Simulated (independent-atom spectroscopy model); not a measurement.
**CoCu₂SnSe₄: photoelectron survey**

Material: CoCu₂SnSe₄, density 5.67 g/cm³ (from a cell in the Crystallography Open Database). Simulated without chemical shifts from Dirac-Slater cross sections, dipole angular factors and TPP-2M paths; analyser transmission is flat. The TPP-2M gap parameter is set to 0, which shortens the paths if the solid is an insulator. Listed are full shells bound by more than 14 eV, with kinetic energy above 150 eV and area above 1 % of the strongest (a doublet is listed only if both partners pass the cuts on binding and kinetic energy, and then whole if its stronger partner passes 1 %); Auger lines and the 2s levels of N, O and F are left out, and shallow levels are bands in real solids.

Input settings:

```yaml
task: "xps"
elements: ["Co", "Cu", "Sn", "Se"]
counts: [1, 2, 1, 4]
density: 5.67   # g/cm^3
photon_energy: 1486.7   # eV
source_analyser_angle: 45   # deg
valence_electrons: 59
tpp_gap_parameter: 0.0   # eV
```

Conditions: photon energy 1486.7 eV, 45° between source and analyser.

```
binding energy (eV)  assignment  relative intensity
               23.9    Sn 4d5/2                10.0
               24.9    Sn 4d3/2                 6.9
               54.6    Se 3d5/2                34.6
               55.5    Se 3d3/2                23.7
               58.9    Co 3p3/2                 7.6
               59.9    Co 3p1/2                 3.9
               75.1    Cu 3p3/2                19.4
               77.3    Cu 3p1/2                10.1
               83.6       Sn 4p                15.3
              101.0       Co 3s                 4.4
              122.5       Cu 3s                10.3
              137.1       Sn 4s                 4.2
              160.7    Se 3p3/2                67.1
              166.5    Se 3p1/2                34.8
              229.6       Se 3s                29.1
              484.9    Sn 3d5/2                69.7
              493.2    Sn 3d3/2                47.8
              714.6    Sn 3p3/2                35.5
              756.5    Sn 3p1/2                16.7
              778.1    Co 2p3/2                43.8
              793.2    Co 2p1/2                22.4
              884.7       Sn 3s                 9.8
              925.1       Co 2s                13.7
              932.7    Cu 2p3/2               100.0
              952.3    Cu 2p1/2                50.5
             1096.7       Cu 2s                24.3
```

Problem. How do the shares of the listed intensity compare with the atomic fractions?

Solution. Sn: 30.2 % of the intensity, 12.5 % of the atoms; Cu: 30.0 % of the intensity, 25.0 % of the atoms; Se: 26.4 % of the intensity, 50.0 % of the atoms; Co: 13.4 % of the intensity, 12.5 % of the atoms. Subshell cross sections and mean free paths differ from peak to peak.
